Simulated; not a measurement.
Calculated quadrupolar parameters for BeH₂O₂

The cell is an entry of the Crystallography Open Database (COD).

```cif
data_BeH2O2
_symmetry_space_group_name_H-M 'P2_12_12_1'
_symmetry_Int_Tables_number 19
_cell_length_a 4.5260
_cell_length_b 4.6318
_cell_length_c 7.0192
_cell_angle_alpha 90.000
_cell_angle_beta 90.000
_cell_angle_gamma 90.000
loop_
_atom_site_label
_atom_site_type_symbol
_atom_site_symmetry_multiplicity
_atom_site_Wyckoff_symbol
_atom_site_fract_x
_atom_site_fract_y
_atom_site_fract_z
Be Be 4 a 0.0327 0.7056 0.6270
H5 H 4 a 0.2734 0.0949 0.5643
H9 H 4 a 0.3528 0.4303 0.7805
O13 O 4 a 0.1894 0.1063 0.0454
O17 O 4 a 0.1522 0.4145 0.7286
```

One atom of each set is listed.

The numbers come from a DFT calculation (PBE, plane waves and PAW, scalar-relativistic, 420 eV cutoff, Γ-centred 5×5×3 k-points, Fermi–Dirac smearing 0.02 eV).

C_Q = eQV_zz/h, which is 24.18 MHz for Q = 1 b and V_zz = 10²¹ V/m²; η = (V_xx − V_yy)/V_zz.

Be-9: I = 3/2, Q = 52.88 mb; ²H: I = 1, Q = 2.858 mb; ¹⁷O: I = 5/2, Q = -25.58 mb. Quadrupole moments are those of Pyykkö's year-2017 table.

| site | atoms | first shell | V_xx, V_yy, V_zz (10²¹ V/m²) | η | C_Q (MHz) |
| --- | --- | --- | --- | --- | --- |
| Be | 4 | 4 O at 1.62–1.64 Å | 0.010, 0.058, -0.068 | 0.70 | -0.087 |
| H5 | 4 | 1 O at 0.96 Å; also 1 O at 1.96 Å | -2.11, -2.31, 4.42 | 0.05 | 0.306 |
| H9 | 4 | 1 O at 0.98 Å; also 1 O at 1.96 Å | -1.74, -1.92, 3.65 | 0.05 | 0.252 |
| O13 | 4 | 1 H at 0.96 Å, 2 Be at 1.63–1.64 Å; also 1 H at 1.96 Å | -2.67, -7.93, 10.60 | 0.50 | -6.56 |
| O17 | 4 | 1 H at 0.98 Å, 2 Be at 1.62–1.63 Å; also 1 H at 1.96 Å | -2.69, -8.13, 10.82 | 0.50 | -6.69 |

At H5 and H9 V_zz points along its bond to O (within 2°) in each case. At O13 and O17 V_zz points along its shortest bond, to H (within 4°) in each case.

At this cell the principal stresses reach 7 GPa in size with PBE, which can matter for small gradients. The largest force is 1.1 eV/Å, so the atoms aren't at the calculated equilibrium and relaxing them would move these values.

A run of the calculation behind this (20 atoms in its input) took 23 s on one thread of Arm Neoverse V1. Launch command: `dft run input.yaml --threads 1 --pin off --max-ram 2560MiB --backend cpu --events-out ev --progress --plain --runs-dir out`. The host was shared with other jobs. The program was a development build.
